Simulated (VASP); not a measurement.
The system is VS.

```xyz
4
Lattice="3.3400 0.0000 0.0000 -1.6700 2.8925 0.0000 0.0000 0.0000 5.7850" Properties=species:S:1:pos:R:3 pbc="T T T"
V     0.0000    0.0000    0.0000
V     0.0000    0.0000    2.8925
S     0.0000    1.9283    1.4462
S     1.6700    0.9642    4.3387
```

Base run:

- Program: VASP 6.6.1
- Functional: PBEsol
- Potentials or basis: VASP PAW PBE potentials, release 64 (V_sv, S)
- Cutoff: 520 eV
- k mesh: 8 × 8 × 4
- Occupations: gaussian, width 0.05 eV
- Spin: collinear spin, antiferromagnetic start
- Starting moments: [2.0, -2.0, 0.0, 0.0] μB
- Hubbard terms: V d U = 3 eV

Its results: band gap on the k mesh 0.68 eV, direct; pressure 22.0 GPa; net moment 0.00 μB per cell; site moments V +2.40, -2.40; S +0.00 μB.

Problem. The run is repeated on the same cell with these changes: spin from collinear spin, antiferromagnetic start to collinear spin, ferromagnetic start; moments at the start from [2.0, -2.0, 0.0, 0.0] to [2.0, 2.0, 0.0, 0.0]. What comes out?

Solution. Band gap on the k mesh none (metal or under the smearing width); pressure 15.9 GPa; net moment 4.64 μB per cell; site moments V +2.11; S -0.03 μB.

Caveats: the PAW data sets were made with another functional, which shifts forces and pressure a little.

A k mesh can miss the band edges.

Run times: of two timed runs behind this (PBEsol+U single point; inputs of 4 atoms), the shorter needed 73 s of wall time and the longer 84 s, on one MPI rank of Intel Xeon Platinum 8488C (Sapphire Rapids). Launch command: `mpirun -np 1 vasp_std > vasp.out`. The hosts were shared with other jobs.
